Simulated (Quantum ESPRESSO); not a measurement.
# AlAs: dielectric tensor and Born charges under several settings

```
As Al
1.0
     0.00000    2.83040    2.83040
     2.83040    0.00000    2.83040
     2.83040    2.83040    0.00000
As Al
1 1
Direct
  0.75000 0.75000 0.75000
  0.00000 0.00000 0.00000
```

All runs used Quantum ESPRESSO 7.5; k mesh 6 × 6 × 6, shifted; given cell; no spin polarisation; occupations smeared at first, fixed for the response.

```csv
level,potentials,cutoff (eV),pressure (GPa),ε∞ (diagonal),Born charge of atom 1 (e),sum of the Born charges (e)
LDA,PseudoDojo 0.4.1 SR LDA standard,1088,-1.5,9.55,-2.15,-0.01
PBE,PseudoDojo 0.4.1 SR PBE standard,1143,?,?,?,?
PBEsol,PseudoDojo 0.4.1 SR PBEsol standard,1143,0.5,9.47,-2.13,0.00
WC,PseudoDojo 0.4.1 SR PBE standard,1143,0.7,9.44,-2.14,0.00
BLYP,PseudoDojo 0.4.1 SR PBE standard,1143,5.1,8.72,-2.16,0.00
AM05,PseudoDojo 0.4.1 SR PBE standard,1143,0.8,9.35,-2.12,0.00
```

**Question.** What stands in the row left open?

**Answer.** Pressure 2.6 GPa; ε∞ 9.28; Born charge of atom 1 -2.12 e; sum of the Born charges 0.00 e.

Caveats: the potentials were made for another functional, which shifts forces and pressure (some runs); the cell is more than 3 GPa from zero pressure, which shifts response properties (some runs).

Cost: 6 timed runs behind this (inputs of 2 atoms) took 12 to 14 min of wall time each (median 13 min), on one thread of Intel Xeon at 2.5 GHz (Skylake/Cascade Lake). The hosts were shared, so the times are rough.
